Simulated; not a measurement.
Computed with an electronic-structure code, DFT, PBE, PAW with the program's default frozen-core files, scalar-relativistic.

Fixed geometries (conventional cell, sites, source; prototypes and MP cells may be hypothetical) and settings:

NiBr2: R-3m, a = 3.72 Å, b = 3.72 Å, c = 18.30 Å, α = 90.00°, β = 90.00°, γ = 120.00°; Ni 3a (0.000 0.000 0.000), Br 6c (0.333 0.667 0.922); COD 1010054, reported, may be off; 12×12×12 k mesh, smearing 0.05 eV, cell moment 2.0 μB from parallel starts
CdBr2: R-3m, a = 3.95 Å, b = 3.95 Å, c = 18.67 Å, α = 90.00°, β = 90.00°, γ = 120.00°; Cd 3a (0.000 0.000 0.000), Br 6c (0.333 0.667 0.917); COD 9009124, reported, may be off; 8×8×8 k mesh, smearing 0.03 eV, no spin
TlBr: Pm-3m, a = 3.97 Å, b = 3.97 Å, c = 3.97 Å, α = 90.00°, β = 90.00°, γ = 90.00°; Tl 1a (0.000 0.000 0.000), Br 1b (0.500 0.500 0.500); COD 9008793, reported, may be off; 8×8×8 k mesh, smearing 0.03 eV, no spin
CsBr: Pm-3m, a = 4.29 Å, b = 4.29 Å, c = 4.29 Å, α = 90.00°, β = 90.00°, γ = 90.00°; Cs 1a (0.000 0.000 0.000), Br 1b (0.500 0.500 0.500); COD 9008788, reported, may be off; 6×6×6 k mesh, smearing 0.03 eV, no spin

Semilocal functionals give too small gaps and can close them; gaps under 0.4 eV may also close off the mesh.

Spin–orbit coupling is left out, though it moves levels of the heavy atoms by tenths of an eV or more.

Order by the Bader charge on Br, lowest value first.
A. TlBr (Pm-3m)
B. NiBr2 (R-3m)
C. CdBr2 (R-3m)
D. CsBr (Pm-3m)

D (-0.81 e), A (-0.64 e), C (-0.49 e), B (-0.40 e).

Cost: 4 timed runs behind this (inputs of 2 to 3 atoms) needed 12 to 52 s of wall time each, on one thread of Arm Neoverse V2 (where recorded). Some hosts were shared with other jobs. The program was a development build.
